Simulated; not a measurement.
# Pressure against volume: CsI

```cif
data_structure
_symmetry_space_group_name_H-M 'Pm-3m'
_symmetry_Int_Tables_number 221
_cell_length_a 4.6652
_cell_length_b 4.6652
_cell_length_c 4.6652
_cell_angle_alpha 90.000
_cell_angle_beta 90.000
_cell_angle_gamma 90.000
_cell_volume 101.53
loop_
_atom_site_label
_atom_site_type_symbol
_atom_site_symmetry_multiplicity
_atom_site_Wyckoff_symbol
_atom_site_fract_x
_atom_site_fract_y
_atom_site_fract_z
_atom_site_occupancy
Cs1 Cs 1 a 0.00000 0.00000 0.00000 1
I1 I 1 b 0.50000 0.50000 0.50000 1
```

The runs use the primitive cell with vectors (4.665, 0.000, 0.000), (0.000, 4.665, 0.000), (0.000, 0.000, 4.665) Å, to which the k mesh refers.

The cell is the one relaxed in the Materials Project (mp-1056920), not relaxed further here; entries there can be hypothetical.

No spin–orbit coupling, which matters for the heavy atoms here.

Levels of theory: DFT, r2SCAN, all-electron LAPW, scalar-relativistic; DFT, r2SCAN, PAW with the program's default frozen-core files, scalar-relativistic.

For LAPW: a Γ-centred 7×7×7 k mesh, Fermi–Dirac smearing of 0.02 eV, basis error target 1 meV/atom, no spin polarisation. PAW takes a cutoff of 500 eV at this cell (files made with PBE, cores remade for this functional). The runs share mesh, smearing and spin set-up. Plane-wave (PAW) pressures include the program's estimate of the Pulay term.

The cell above is scaled evenly, with fractional coordinates and shape held.

(1) Estimate the equilibrium volume and bulk modulus that LAPW (all electrons) gives for this fixed shape.

Answers

(1) V0 = 49.02 Å³/atom, B0 = 12 GPa, B0′ = 5.2, from a third-order Birch–Murnaghan fit to these pressures:
```tsv
V/V(cell)	V (Å³/atom)	P, LAPW (GPa)	P, PAW (GPa)	gap on the k mesh, LAPW (eV)
0.9500	48.229	0.21	0.20	4.59
0.9750	49.498	-0.12	-0.12	4.50
1.0000	50.767	-0.39	-0.39	4.41
1.0250	52.036	-0.62	-0.62	4.33
1.0500	53.306	-0.82	-0.82	4.25
```

Cost: 9 timed runs behind this (inputs of 2 atoms) took 6.2 to 18 s of wall time each (median 8 s), on one thread (processor not recorded). The program was a development build.
